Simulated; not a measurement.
**B interstitial in LuNi2B2C, calculated**

All numbers are calculated (PBE, no spin polarisation, no spin-orbit coupling; PAW set soft_2, 420 eV, k-mesh 4×3×3 shifted by half a step), not measured.

The relaxed host crystal (no gap at this level of theory):

```xyz
6
Lattice="-1.7355 1.7355 5.2769 1.7355 -1.7355 5.2769 1.7355 1.7355 -5.2769" Properties=species:S:1:pos:R:3 pbc="T T T"
B     0.0000    0.0000    3.7846
B     0.0000    0.0000    6.7692
C     0.0000    0.0000    5.2769
Lu    0.0000    0.0000    0.0000
Ni    0.0000    1.7355    2.6385
Ni    1.7355    0.0000    2.6385
```

Supercell of 24 atoms, rows of the matrix [[1,0,0],[-2,0,-2],[0,2,2]] times the cell vectors; B interstitial at (0.042, 0.542, 0.458) in fractions of the cell above. Atoms are relaxed at the host's cell, from a start shaken by 0.05 Å near the defect.

Distances from the added B (Å), by shell of the perfect crystal:

| shell | perfect crystal | relaxed, charge 0 |
| --- | --- | --- |
| 1 C | 1.79 | 1.62 |
| 1 Lu | 1.79 | 2.37 |
| 1 B | 1.86 | 1.86 |
| 1 C | 1.93 | 1.64 |

```
charge  gap of the cell on the mesh (eV)
     0                              0.00
```

No formation energy is given, since most atoms moved, so the host may distort by itself.

Caveats: a metal with Cr, Mn, Fe, Co or Ni was run without spin, and may be magnetic; most atoms moved far, the host may distort by itself; small supercell, so energies and levels can be off by tenths of an eV; one random start near the defect, so other minima are possible.

Wall times, where recorded: PBE single point (24 atoms), 7.6 s; PBE cell relaxation (6 atoms), 47 s; PBE relaxation (25 atoms), 6.4 min. They ran on 8 threads of Arm Neoverse V1. Launch command: `dft run input.yaml --threads 8 --pin off --max-ram 14336MiB --backend cpu --events-out ev --progress --plain --runs-dir out`. This isn't a like-for-like benchmark. The machines were shared with other jobs. The program was a development build.
